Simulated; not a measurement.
**Ta2Si: convergence and cost**

The task here is to estimate one member of a computed series from the others.

Method: DFT r2SCAN, scalar-relativistic, plane waves, PAW for the base; runs at other levels say so in their headings and inputs.

1 further run of the same task is left out (set aside as unsound or not needed). Runs told in other sessions of the task aren't counted.

### The structure to begin with

It takes space group I4/mcm (No. 140, tetragonal). The conventional cell has a = 6.176 Å, b = 6.176 Å, c = 5.047 Å, α = 90.00°, β = 90.00°, γ = 90.00°. Around Ta (site symmetry m2m) lie 4 Si at 2.63 Å and 3 Ta at 2.86 to 2.94 Å. Si (site symmetry 422) is surrounded by 2 Si at 2.52 Å and 8 Ta at 2.63 Å.

Coordinates:

```xyz
6
Lattice="-3.0878 3.0878 2.5236 3.0878 -3.0878 2.5236 3.0878 3.0878 -2.5236" Properties=species:S:1:pos:R:3 pbc="T T T"
Ta    2.0775    1.0103    2.5236
Ta   -1.0103    2.0775    2.5236
Ta    1.0103    2.0775    0.0000
Ta    4.0980    1.0103    0.0000
Si    0.0000    0.0000    1.2618
Si    0.0000    0.0000    3.7855
```

Source of the structure: the Materials Project (structure only). It is taken as it stands there.

### The base run, which the others are set against

Input file input.yaml:

```yaml
crystal:
  lattice:
    - [-3.0877629443, 3.0877629443, 2.5236412193]
    - [3.0877629443, -3.0877629443, 2.5236412193]
    - [3.0877629443, 3.0877629443, -2.5236412193]
  atoms:
    - { symbol: Ta, position: [0.66359321, 0.83640679, 0.5] }
    - { symbol: Ta, position: [0.83640679, 0.33640679, 0.17281358] }
    - { symbol: Ta, position: [0.33640679, 0.16359321, 0.5] }
    - { symbol: Ta, position: [0.16359321, 0.66359321, 0.82718642] }
    - { symbol: Si, position: [0.25, 0.25, 0.0] }
    - { symbol: Si, position: [0.75, 0.75, 0.0] }
basis:
  ecutwfc: 500
kpoints:
  mp_grid: { grid: [10, 10, 10] }
hamiltonian:
  xc: r2scan
scf:
  occupations: { method: gaussian, width: 0.1 }
output:
  forces: true
  stress: true
  eigenvalues: true
  populations: true
  write_density: true
  write_potential: true
  elf: true
  volumetric_format: npy
```

Its results, from an earlier run: -6843.1790 eV/atom at zero smearing, pressure -0.46 GPa, largest force 0.000 eV/Å, no gap on the mesh, in 6 SCF cycles and 34 s.

Set-up of the first run:

Input file input.yaml:

```yaml
crystal:
  lattice:
    - [-3.0877629443, 3.0877629443, 2.5236412193]
    - [3.0877629443, -3.0877629443, 2.5236412193]
    - [3.0877629443, 3.0877629443, -2.5236412193]
  atoms:
    - { symbol: Ta, position: [0.66359321, 0.83640679, 0.5] }
    - { symbol: Ta, position: [0.83640679, 0.33640679, 0.17281358] }
    - { symbol: Ta, position: [0.33640679, 0.16359321, 0.5] }
    - { symbol: Ta, position: [0.16359321, 0.66359321, 0.82718642] }
    - { symbol: Si, position: [0.25, 0.25, 0.0] }
    - { symbol: Si, position: [0.75, 0.75, 0.0] }
basis:
  ecutwfc: 420
kpoints:
  mp_grid: { grid: [10, 10, 10] }
hamiltonian:
  xc: lda
scf:
  occupations: { method: gaussian, width: 0.1 }
output:
  forces: true
  stress: true
  eigenvalues: true
relax:
  adjacent_minimum: "off"
  f_tol: 0.01
  max_steps: 60
  cell: { stress_tol: 0.05 }
```

Command:

```bash
$ dft run input.yaml --threads 1 --pin off --max-ram 2560MiB --backend cpu --events-out ev --progress --plain --runs-dir out
```

Steps of the session up to this table: Relaxation, functional: LDA; Relaxing with functional PBEsol; Relaxing with functional PBE; Relaxation, functional: r2SCAN.

One table of the session follows, with a row left open; its other results are not shown here.

It belongs to the step «What the functional of a full relaxation changes». 

| functional | a (Å) | c (Å) | volume (Å³/atom) |
| --- | --- | --- | --- |
| LDA | 6.093 | 5.009 | 15.50 |
| PBEsol | ? | ? | ? |
| PBE | 6.193 | 5.083 | 16.24 |
| r2SCAN | 6.168 | 5.049 | 16.01 |

Q: Estimate the row for PBEsol from the others.

**Answer.** a (Å): 6.137; c (Å): 5.040; volume (Å³/atom): 15.82. In the column «a (Å)» it lies between LDA (6.093) and r2SCAN (6.168).

Wall time of the runs with 6 atoms in the input, where recorded: PBEsol cell relaxation, 75 s; PBE cell relaxation, 93 s; r2SCAN single point, 96 s; LDA cell relaxation, 2 min; r2SCAN cell relaxation, 2.1 min. They ran on one thread of Intel Xeon Platinum 8375C (Ice Lake) or Intel Xeon at 2.5 GHz (Skylake/Cascade Lake). Each time covers all that its run computed. The hosts were shared, so the times are rough. The program was a development build.
